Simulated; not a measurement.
AgPd: strain energy, fitted

AgPd, P-6m2, a = 2.841 Å, c = 4.707 Å. The structure is a Materials Project entry; whether it is the stable form wasn't checked. The program: PBE, PAW, 420 eV, Γ-centred 18×18×10 mesh on 2 atoms, Gaussian smearing 0.10 eV; no spin polarisation. Series: uniaxial strain along c, with a, b and atoms relaxed; x is the strain in per cent. y is the free energy over the unstrained cell, V0 = 16.454 Å³/atom.

| x (%) | y (meV/atom) |
| --- | --- |
| -4.5 | ? |
| -3.0 | 7.95 |
| -1.5 | 1.91 |
| 0.0 | 0.00 |
| 1.5 | 1.98 |
| 3.0 | 7.57 |
| 4.5 | 16.44 |

**Question.** Fit y = c2 x² + c3 x³ to the other rows, turn c2 into a modulus, and predict the missing energy.

**Answer.** Least squares on the rows shown. y = 0.85704 x² − 0.0095470 x³. In eV per unit strain² c2 is 8.570; this is Young's modulus along the axis (E = ½ Y V0 ε²): 2 × 8.570 × 160.2 / (16.454) = 167 GPa. The unstrained cell keeps some stress along the strain, worth a slope of 0.04 meV/atom per %, which the form leaves out. At x = -4.5 the fit asked for gives 18.23 meV/atom. The run gave 18.25 meV/atom, so the fit is 0.02 meV/atom too low, within the rms miss on the fitted rows (0.07 meV/atom).

Wall-clock times with 2 atoms in the input, where recorded: PBE single point, 12 s; PBE cell relaxation (6 runs), 45 to 89 s each. They ran on one thread (processor not recorded). Each time covers all that its run computed. The program was a development build.
